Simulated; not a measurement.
# Ti2Co: convergence and cost, part 2 of 2

This session on Ti2Co sets out to see how the functional moves the results.

DFT PBEsol, scalar-relativistic, plane waves, PAW for the base; runs at other levels say so in their headings and inputs. Earlier steps stand in the parts before. Steps at another level of theory say so in their titles or inputs.

## Step 5: Functional set to r2SCAN

The input, input.yaml:

```yaml
crystal:
  lattice:
    - [0.0, 3.365, 3.365]
    - [3.365, 0.0, 3.365]
    - [3.365, 3.365, 0.0]
  atoms:
    - { symbol: Ti, position: [0.125, 0.125, 0.125] }
    - { symbol: Ti, position: [0.625, 0.125, 0.125] }
    - { symbol: Ti, position: [0.125, 0.125, 0.625] }
    - { symbol: Ti, position: [0.125, 0.625, 0.125] }
    - { symbol: Co, position: [0.5, 0.5, 0.5], spin: 0.59 }
    - { symbol: Co, position: [0.75, 0.75, 0.75], spin: 0.59 }
basis:
  ecutwfc: 500
kpoints:
  mp_grid: { grid: [10, 10, 10] }
hamiltonian:
  xc: r2scan
scf:
  occupations: { method: gaussian, width: 0.1 }
output:
  forces: true
  stress: true
  eigenvalues: true
  populations: true
magnetization:
  spin_polarized: true
```

Command:

```console
dft run input.yaml --threads 1 --pin off --max-ram 2560MiB --backend cpu --events-out ev --progress --plain --runs-dir out
```

The log of the run:

```text
Warning: RAYON_NUM_THREADS=1 ignored (pool sized by the plan → 1); use --threads N
Engine: dft, x86_64-unknown-linux-gnu
Pseudopotentials: kind: paw
Pseudopotential: Ti, paw, valence charge 12, recommended cutoff 500 eV (meta_gga), Ti.paw
Pseudopotential: Co, paw, valence charge 17, recommended cutoff 500 eV (meta_gga), Co.paw
Functional definition: r2SCAN
  parameter k0 = 0.174
  parameter k1 = 0.065
  parameter a1 = 4.9479
  exchange = r2scan_x(k0 = k0, k1 = k1, a1 = a1)
  correlation = r2scan_c
Crystal: 6 atoms, lattice volume = 76.205 Å³
Basis set: ecut = 500 eV, 1917 PW (Γ), exchange–correlation on 144×144×144 points (64 copies of the dense FFT grid, shifted against one another)
Bands: 50, of which v1, the nominal top of the filled ones, is band 41 counted from 1 (40 counted from 0)
Symmetry: 48 space group operations
Space group: Fd-3m (ITA 227), of the structure as read, at distance tolerance 4.2e-5 Å
Magnetic group: BNS 227.128 (UNI 1630), of the structure as read, at distance tolerance 4.2e-5 Å
k-points: 47 of 1000
Non-local potential: Ti, projectors of the file, l = 0: 3, l = 1: 2, l = 2: 3, l = 3: 1
Non-local potential: Co, projectors of the file, l = 0: 3, l = 1: 2, l = 2: 3, l = 3: 1
PAW form: soft (Blöchl's): semilocal exchange-correlation on the pseudo side does not see the compensation charge
PAW frozen core: Ti, regenerated for the run's functional (the file was generated under x = pbe(κ = 0.804, μ = 0.2195149727645171), c = pbe(β = 0.06672455060314922))
PAW frozen core: Co, regenerated for the run's functional (the file was generated under x = pbe(κ = 0.804, μ = 0.2195149727645171), c = pbe(β = 0.06672455060314922))
PAW one-centre angular grid: Ti, 590 points (default); XC on 160 Gauss nodes
PAW one-centre angular grid: Co, 590 points (default); XC on 160 Gauss nodes
Initial density: superposition of atomic densities (chi_scale 0.1, normalization cell)
Starting moments: Σ|m| = 1.18 μB on 2 of 6 sites
Initial wavefunctions: pseudopotential atomic-orbital guess
Functional: x = r2scan, c = r2scan; τ floored in thin density (d = 2e-4 eV/Å³)
SCF iter   1: F=—  HF=-20277.703602 eV  |F-HF|=—  |Δ(HF+E_count)|=         —  Δρ=8.76e-2 (↑5.27e-2 ↓8.76e-2)  dr2=1.39e1  dr2_τ=1.17e-1  dr2_m=2.49e-1  M=1.480 μB ∫|m|=1.708 μB  β_m=1.00  ethr=3.10e-3  ⟨swp⟩=4.9  Hψ=15646  notcnv=0
Mixer restart at iter 1: flushing history
preconditioner: auto → Kerker (q_TF=auto, 2.762 Å⁻¹)  [metal: Δε(μ)=0.004 eV  Ē_g=3.731 eV  σ=0.100 eV  W_gap=0.02  n_scr=26 (ndim 8)  ℏωp=24.8 eV  f_vac=0.000  D(μ)=9.96/eV (n_scr^D=168)]
spin=Collinear: Kerker preconditioning applied to the charge; magnetization (m = ρ↑ − ρ↓) channel mixes plain (no charge-response kernel on spin).
SCF iter   2: F=—  HF=-20274.827979 eV  |F-HF|=—  |Δ(HF+E_count)|=    2.88e0  Δρ=2.09e-2 (↑2.09e-2 ↓1.93e-2)  dr2=1.15e0  dr2_τ=4.20e-2  dr2_m=3.11e-2  M=1.547 μB ∫|m|=1.944 μB  β_m=1.00  ethr=3.10e-3  ⟨swp⟩=2.7  Hψ=10043  notcnv=0  defer=203  κ⁻¹=1.0e0(r=1)
SCF iter   3: F=—  HF=-20275.271534 eV  |F-HF|=—  |Δ(HF+E_count)|=   4.44e-1  Δρ=1.70e-2 (↑1.70e-2 ↓1.50e-2)  dr2=5.74e-1  dr2_τ=7.42e-3  dr2_m=9.28e-3  M=1.640 μB ∫|m|=2.142 μB  β_m=1.00  ethr=1.40e-3  ⟨swp⟩=2.1  Hψ=6047  notcnv=0  defer=206  κ⁻¹=1.3e-2(r=2)
SCF iter   4: F=—  HF=-20276.158098 eV  |F-HF|=—  |Δ(HF+E_count)|=   8.87e-1  Δρ=1.17e-2 (↑1.17e-2 ↓8.81e-3)  dr2=2.45e-1  dr2_τ=1.32e-3  dr2_m=4.71e-3  M=1.808 μB ∫|m|=2.452 μB  β_m=1.00  ethr=7.01e-4  ⟨swp⟩=3.3  Hψ=8292  notcnv=0  defer=203  κ⁻¹=5.4e-3(r=3)
SCF iter   5: F=—  HF=-20276.643293 eV  |F-HF|=—  |Δ(HF+E_count)|=         —  Δρ=1.98e-2 (↑1.98e-2 ↓1.22e-2)  dr2=1.09e-1  dr2_τ=2.14e-3  dr2_m=1.69e-1  M=2.270 μB ∫|m|=3.078 μB  β_m=1.00  ethr=2.99e-4  ⟨swp⟩=2.7  Hψ=9528  notcnv=0  defer=218
Mixer restart at iter 5: flushing history
SCF iter   6: F=—  HF=-20276.642399 eV  |F-HF|=—  |Δ(HF+E_count)|=   8.94e-4  Δρ=1.05e-2 (↑1.05e-2 ↓5.69e-3)  dr2=6.02e-2  dr2_τ=7.89e-4  dr2_m=3.79e-2  M=2.430 μB ∫|m|=3.318 μB  β_m=1.00  ethr=1.32e-4  ⟨swp⟩=1.5  Hψ=5138  notcnv=0  defer=218  κ⁻¹=1.0e0(r=1)
SCF iter   7: F=—  HF=-20276.642345 eV  |F-HF|=—  |Δ(HF+E_count)|=   5.39e-5  Δρ=2.59e-3 (↑2.59e-3 ↓2.40e-3)  dr2=1.09e-2  dr2_τ=1.06e-4  dr2_m=1.58e-3  M=2.642 μB ∫|m|=3.648 μB  β_m=1.00  ethr=7.35e-5  ⟨swp⟩=2.0  Hψ=6689  notcnv=0  defer=218  κ⁻¹=5.1e-2(r=2)
SCF iter   8: F=—  HF=-20276.662981 eV  |F-HF|=—  |Δ(HF+E_count)|=   2.06e-2  Δρ=2.93e-3 (↑1.43e-3 ↓2.93e-3)  dr2=5.25e-3  dr2_τ=1.05e-4  dr2_m=1.86e-3  M=2.768 μB ∫|m|=3.832 μB  β_m=1.00  ethr=1.33e-5  ⟨swp⟩=2.0  Hψ=7901  notcnv=0  defer=216  κ⁻¹=2.5e-3(r=3)
SCF iter   9: F=—  HF=-20276.668598 eV  |F-HF|=—  |Δ(HF+E_count)|=   5.62e-3  Δρ=2.33e-3 (↑1.21e-3 ↓2.33e-3)  dr2=4.32e-3  dr2_τ=6.34e-5  dr2_m=1.18e-3  M=2.813 μB ∫|m|=3.884 μB  β_m=1.00  ethr=6.40e-6  ⟨swp⟩=1.8  Hψ=5599  notcnv=0  defer=218  κ⁻¹=7.9e-4(r=4)
SCF iter  10: F=—  HF=-20276.683315 eV  |F-HF|=—  |Δ(HF+E_count)|=   1.47e-2  Δρ=1.25e-3 (↑1.25e-3 ↓7.63e-4)  dr2=1.39e-3  dr2_τ=1.79e-5  dr2_m=5.11e-4  M=2.983 μB ∫|m|=4.084 μB  β_m=1.00  ethr=5.26e-6  ⟨swp⟩=2.0  Hψ=8813  notcnv=0  defer=222  κ⁻¹=5.5e-5(r=5)
SCF iter  11: F=—  HF=-20276.686703 eV  |F-HF|=—  |Δ(HF+E_count)|=   3.39e-3  Δρ=2.00e-3 (↑8.33e-4 ↓2.00e-3)  dr2=1.10e-3  dr2_τ=4.07e-5  dr2_m=1.36e-3  M=3.082 μB ∫|m|=4.215 μB  β_m=1.00  ethr=1.69e-6  ⟨swp⟩=2.2  Hψ=9349  notcnv=0  defer=211  κ⁻¹=2.0e-5(r=6)
SCF iter  12: F=—  HF=-20276.687191 eV  |F-HF|=—  |Δ(HF+E_count)|=   4.88e-4  Δρ=3.70e-4 (↑2.95e-4 ↓3.70e-4)  dr2=1.19e-4  dr2_τ=3.08e-6  dr2_m=4.35e-5  M=3.079 μB ∫|m|=4.204 μB  β_m=1.00  ethr=1.34e-6  ⟨swp⟩=2.0  Hψ=7332  notcnv=0  defer=211  κ⁻¹=1.9e-5(r=7)
SCF iter  13: F=—  HF=-20276.687572 eV  |F-HF|=—  |Δ(HF+E_count)|=   3.81e-4  Δρ=3.76e-4 (↑2.27e-4 ↓3.76e-4)  dr2=1.45e-4  dr2_τ=2.19e-6  dr2_m=2.85e-5  M=3.123 μB ∫|m|=4.235 μB  β_m=1.00  ethr=1.45e-7  ⟨swp⟩=2.5  Hψ=8642  notcnv=0  defer=211  κ⁻¹=1.1e-5(r=8)
SCF iter  14: F=—  HF=-20276.687886 eV  |F-HF|=—  |Δ(HF+E_count)|=   3.14e-4  Δρ=4.90e-4 (↑3.59e-4 ↓4.90e-4)  dr2=3.17e-5  dr2_τ=2.53e-6  dr2_m=1.23e-4  M=3.159 μB ∫|m|=4.265 μB  β_m=1.00  ethr=1.45e-7  ⟨swp⟩=2.0  Hψ=8126  notcnv=0  defer=210  κ⁻¹=1.9e-5(r=8)
SCF iter  15: F=—  HF=-20276.688043 eV  |F-HF|=—  |Δ(HF+E_count)|=   1.57e-4  Δρ=3.26e-4 (↑1.16e-4 ↓3.26e-4)  dr2=5.77e-5  dr2_τ=1.13e-6  dr2_m=2.74e-5  M=3.183 μB ∫|m|=4.277 μB  β_m=1.00  ethr=3.86e-8  ⟨swp⟩=2.0  Hψ=8643  notcnv=0  defer=210  κ⁻¹=2.5e-5(r=8)
SCF iter  16: F=—  HF=-20276.688355 eV  |F-HF|=—  |Δ(HF+E_count)|=   3.12e-4  Δρ=1.30e-4 (↑1.05e-4 ↓1.30e-4)  dr2=5.29e-6  dr2_τ=4.96e-7  dr2_m=6.99e-6  M=3.227 μB ∫|m|=4.303 μB  β_m=1.00  ethr=3.86e-8  ⟨swp⟩=2.5  Hψ=9426  notcnv=0  defer=210  κ⁻¹=2.2e-5(r=8)
SCF iter  17: F=—  HF=-20276.688478 eV  |F-HF|=—  |Δ(HF+E_count)|=   1.23e-4  Δρ=2.26e-4 (↑9.43e-5 ↓2.26e-4)  dr2=6.18e-5  dr2_τ=3.32e-7  dr2_m=4.56e-6  M=3.260 μB ∫|m|=4.324 μB  β_m=1.00  ethr=6.45e-9  ⟨swp⟩=3.0  Hψ=10075  notcnv=0  defer=211  κ⁻¹=3.1e-5(r=8)
SCF iter  18: F=—  HF=-20276.688581 eV  |F-HF|=—  |Δ(HF+E_count)|=   1.02e-4  Δρ=4.66e-5 (↑4.66e-5 ↓2.96e-5)  dr2=1.19e-6  dr2_τ=3.16e-8  dr2_m=4.15e-7  M=3.297 μB ∫|m|=4.347 μB  β_m=1.00  ethr=6.45e-9  ⟨swp⟩=3.0  Hψ=10168  notcnv=0  defer=211  κ⁻¹=2.3e-5(r=8)
SCF iter  19: F=—  HF=-20276.688581 eV  |F-HF|=—  |Δ(HF+E_count)|=   5.56e-7  Δρ=1.59e-5 (↑1.59e-5 ↓1.58e-5)  dr2=2.42e-7  dr2_τ=8.03e-9  dr2_m=5.55e-8  M=3.306 μB ∫|m|=4.354 μB  β_m=1.00  ethr=1.45e-9  ⟨swp⟩=2.7  Hψ=9550  notcnv=0  defer=211  κ⁻¹=2.6e-5(r=8)
SCF iter  20: F=—  HF=-20276.688582 eV  |F-HF|=—  |Δ(HF+E_count)|=   3.22e-7  Δρ=3.06e-5 (↑8.67e-6 ↓3.06e-5)  dr2=8.59e-7  dr2_τ=4.39e-9  dr2_m=1.89e-7  M=3.306 μB ∫|m|=4.355 μB  β_m=1.00  ethr=2.95e-10  ⟨swp⟩=2.1  Hψ=8512  notcnv=0  defer=211  κ⁻¹=1.8e-5(r=8)
SCF iter  21: F=—  HF=-20276.688583 eV  |F-HF|=—  |Δ(HF+E_count)|=   1.18e-6  Δρ=3.13e-5 (↑6.15e-6 ↓3.13e-5)  dr2=8.85e-7  dr2_τ=4.84e-9  dr2_m=1.21e-7  M=3.302 μB ∫|m|=4.353 μB  β_m=1.00  ethr=2.95e-10  ⟨swp⟩=3.0  Hψ=9902  notcnv=0  defer=211  κ⁻¹=4.2e-5(r=8)
SCF iter  22: F=—  HF=-20276.688583 eV  |F-HF|=—  |Δ(HF+E_count)|=   6.80e-8  Δρ=1.71e-5 (↑2.78e-6 ↓1.71e-5)  dr2=2.07e-7  dr2_τ=2.03e-9  dr2_m=4.38e-8  M=3.303 μB ∫|m|=4.353 μB  β_m=1.00  ethr=2.95e-10  ⟨swp⟩=2.0  Hψ=6873  notcnv=0  defer=211  κ⁻¹=4.4e-6(r=8)
SCF iter  23: F=—  HF=-20276.688583 eV  |F-HF|=—  |Δ(HF+E_count)|=   5.03e-8  Δρ=1.35e-5 (↑2.54e-6 ↓1.35e-5)  dr2=1.82e-7  dr2_τ=6.49e-10  dr2_m=2.66e-8  M=3.303 μB ∫|m|=4.353 μB  β_m=1.00  ethr=2.53e-10  ⟨swp⟩=2.0  Hψ=7460  notcnv=0  defer=211  κ⁻¹=2.6e-6(r=8)
SCF iter  24: F=—  HF=-20276.688583 eV  |F-HF|=—  |Δ(HF+E_count)|=   2.28e-8  Δρ=1.24e-6 (↑1.24e-6 ↓8.59e-7)  dr2=2.06e-9  dr2_τ=2.53e-11  dr2_m=1.42e-10  M=3.303 μB ∫|m|=4.353 μB  β_m=1.00  ethr=2.22e-10  ⟨swp⟩=2.1  Hψ=6333  notcnv=0  defer=211  κ⁻¹=4.2e-6(r=8)
SCF iter  25: F=-20276.688583 eV  HF=-20276.688583 eV  |F-HF|=1.73e-9  |Δ(HF+E_count)|=   4.05e-9  Δρ=1.70e-6 (↑3.79e-7 ↓1.70e-6)  dr2=2.17e-9  dr2_τ=1.72e-11  dr2_m=6.62e-10  M=3.303 μB ∫|m|=4.353 μB  ethr=2.51e-12  ⟨swp⟩=7.0  Hψ=16464  notcnv=0
SCF 1 converged in 25 iterations: F = -20276.688583 eV  dr2 = 2.17e-9
the search or the solves at the SCF's close seem to have found levels that the self-consistency loop had missed (the run counts 2). By its estimate they hold under 1e-12 electrons; where the run keeps them, the occupations were computed again with them
this state was not tested for a lower state beside it, because the mixer in use, unlike msr1, does not test its closes by its own steps (another_mixer; see scf.mixing.algorithm and scf.lower_state_search)
SCF converged after 25 iterations
Magnetization: 3.3030 μB (42.6515 up, 39.3485 down)
Absolute magnetization: 4.3909 μB (∫|ρ↑−ρ↓|, with the PAW one-centre terms)
Spin contamination: 0.4041 ħ² per cell (⟨S²⟩ above its minimum at these occupations)
Per-site moments (μB) at R_I (Å): [(0.17220411372874578, 0.981508406460752), (0.17220411372874622, 0.981508406460752), (0.17220411372874597, 0.981508406460752), (0.17220411372874617, 0.981508406460752), (1.4390313835727395, 1.1509206245156731), (1.4390313835727397, 1.1509206245156731)]
Free energy (F): -20276.688583 eV
Harris-Foulkes:  -20276.688583 eV  (|F-HF|=1.73e-9)
Internal energy: -20276.657348 eV  (E = F + TS)
E sigma→0 (E₀):  -20276.672965 eV
Entropy (-TS):   -0.031235 eV (-5.206 meV/atom)
Fermi energy:    17.442134 eV
--- Per-component energies (eV) ---
  E_band       = -1031.859306
  E_kinetic    = 2035.875819
  E_local      = -8942.354917  (includes V_loc(G=0)·N_el)
  E_nonlocal   = 947.930245
  E_hartree    = 3806.004285
  E_xc         = -695.693498
  E_vxc        = -1005.182593  (∫ρ·V_xc dr)
  E_paw        = -7282.008915  (= ΣΔE_a)
  E_vpaw       = -1747.543945  (= ΣTr[D̂ρ^β])
  E_aug_tail   = 0.000466  (compensation charges beyond the density's cutoff)
  E_vtau       = 67.409990  (kinetic-family band-sum trace: ∫τ·v_τ [+ j·A + Jᵃ·Aᵃ] dr)
  E_ewald      = -10144.806592
  E_core_change = -1.604241  (= ΣΔE_core)
  E_smearing   = -0.031235  (= −TS)
  E_closure    = 0.000000  (closes the sum)
  Σ components = -20276.688583   (vs F -20276.688583, Δ=0.00e0)
--- Forces (eV/Å), atoms counted from 1 ---
  atom   1  Ti     0.00000000    -0.00000000     0.00000000
  atom   2  Ti     0.00000000    -0.00000000     0.00000000
  atom   3  Ti     0.00000000    -0.00000000    -0.00000000
  atom   4  Ti     0.00000000    -0.00000000     0.00000000
  atom   5  Co     0.00000000     0.00000000    -0.00000000
  atom   6  Co    -0.00000000     0.00000000     0.00000000
  max |Σ_I F_I| component: 4.63e-18 eV/Å
--- Stress (GPa, compression-positive) ---
       23.964279      -0.000000       0.000000
       -0.000000      23.964279      -0.000000
        0.000000       0.000000      23.964279
  P = ⅓ Tr σ = 23.9643 GPa (239.643 kbar)
--- Band table (eV; the first three rows and the last of 94) ---
  k-point 0 ↑: bands = ["-82.1490", "-82.1453", "-43.9409", "-43.9409", "-43.9409", "-43.9256", "-43.9256", "-43.9256", "-41.4262", "-40.6816", "-40.6816", "-40.6816", "-18.5861", "-17.0368", "-17.0368", "-17.0368", "-16.5326", "-16.5326", "-15.4280", "-15.4280", "-15.4280", "-15.2307", "-15.2307", "-15.2307", "10.3172", "12.7313", "13.9069", "13.9069", "13.9069", "14.7479", "14.7479", "14.7739", "14.7739", "14.7739", "14.9328", "14.9328", "14.9328", "15.4108", "15.4108", "16.6266", "16.6266", "16.6266", "16.8304", "16.8304", "21.5195", "21.5195", "21.5195", "21.6941", "21.8039", "21.8039"]
  k-point 1 ↑: bands = ["-82.1490", "-82.1454", "-43.9411", "-43.9411", "-43.9409", "-43.9258", "-43.9254", "-43.9254", "-41.4132", "-40.6961", "-40.6817", "-40.6817", "-18.5392", "-17.0266", "-17.0150", "-17.0150", "-16.5228", "-16.5228", "-15.4560", "-15.4560", "-15.4279", "-15.3022", "-15.2398", "-15.2398", "10.4407", "12.8428", "13.9260", "13.9260", "13.9468", "14.4475", "14.6981", "14.6981", "14.7702", "14.7702", "15.0852", "15.0852", "15.1623", "15.4223", "15.4223", "16.5877", "16.6632", "16.6632", "16.8639", "16.8639", "20.9975", "21.1095", "21.1095", "21.5010", "21.5077", "21.5077"]
  k-point 2 ↑: bands = ["-82.1488", "-82.1456", "-43.9414", "-43.9414", "-43.9407", "-43.9263", "-43.9251", "-43.9251", "-41.3766", "-40.7369", "-40.6820", "-40.6820", "-18.4102", "-16.9904", "-16.9580", "-16.9580", "-16.4876", "-16.4876", "-15.5466", "-15.5466", "-15.5047", "-15.4277", "-15.2554", "-15.2554", "10.8000", "13.1289", "13.9407", "13.9806", "13.9806", "14.1762", "14.6563", "14.6563", "14.7598", "14.7598", "15.3009", "15.3756", "15.3756", "15.4825", "15.4825", "16.4794", "16.6932", "16.6932", "17.0623", "17.0623", "19.9719", "20.3342", "20.3342", "20.9753", "21.3280", "21.3280"]
  k-point 46 ↓: bands = ["-79.8749", "-79.8749", "-41.7079", "-41.7079", "-41.6936", "-41.6936", "-41.6809", "-41.6809", "-40.8300", "-40.8300", "-40.4590", "-40.4590", "-17.0356", "-17.0356", "-16.3875", "-16.3875", "-16.0083", "-16.0083", "-15.9662", "-15.9662", "-15.5380", "-15.5380", "-15.1829", "-15.1829", "13.2296", "13.2296", "14.5655", "14.5655", "15.6434", "15.6434", "15.6961", "15.6961", "16.2396", "16.2396", "16.3724", "16.3724", "16.5827", "16.5827", "17.4094", "17.4094", "17.5301", "17.5301", "18.6604", "18.6604", "19.0580", "19.0580", "19.5074", "19.5074", "20.2687", "20.2687"]
--- Löwdin populations: 6 sites ---
  site symbol       q [e]    m [muB]
     0     Ti     11.9801     0.1490
     1     Ti     11.9801     0.1490
     2     Ti     11.9801     0.1490
     3     Ti     11.9801     0.1490
     4     Co     16.6167     1.4390
     5     Co     16.6167     1.4390
  spilling = 0.010319 (of n_electrons = 82.000000)
```

Run time: 3.8 min. Hardware: 1 thread of Intel Xeon at 2.50GHz (Skylake/Cascade Lake), shared host; peak memory 0.86 GiB.

This run gives -3379.4455 eV/atom at zero smearing, pressure 23.96 GPa and no gap on the mesh. Site moments in spheres: Ti +0.17 (×4), Co +1.44 (×2) μB; cell moment 3.30 μB. The log warns that the state wasn't tested for a lower one.

## Step 6: Summary: the functional

The atoms stay where they are; pressure is positive in compression. The moments by site are integrated in spheres around the atoms, sized by the neighbour distance.

| functional | mesh | cutoff (eV) | gap on the mesh (eV) | pressure (GPa) | site moments (μB) | CPU time | time against the first |
| --- | --- | --- | --- | --- | --- | --- | --- |
| PBEsol | 10×10×10 | 420 | metal | 16.0 | Co +0.54 (×2) | 88 s | 1 |
| LDA | 10×10×10 | 420 | metal | 9.2 | Co +0.30 (×2) | 86 s | 0.98 |
| PBE | 10×10×10 | 420 | metal | 23.8 | Co +0.58 (×2) | 86 s | 0.99 |
| r2SCAN | 10×10×10 | 500 | metal | 24.0 | Ti +0.17 (×4), Co +1.44 (×2) | 3.8 min | 2.6 |

CPU times come from a shared host, so they are rough.

## Step 7: Results

What follows sums up all 2 parts.

| quantity | value |
| --- | --- |
| gap on the mesh (eV) by functional | PBEsol: metal; LDA: metal; PBE: metal; r2SCAN: metal |

No run finds a gap on its mesh. At this one cell the pressure rises in the order LDA, PBEsol, PBE, r2SCAN: the lower it is, the smaller the cell that the functional prefers. The largest site moment goes from 0.30 μB (LDA) to 1.44 μB (r2SCAN). The listed cell is far from this method's equilibrium (16.0 GPa, forces up to 0.00 eV/Å), so its values are not those of the relaxed crystal. Other magnetic orders or occupations could lie lower; they were not searched in full.
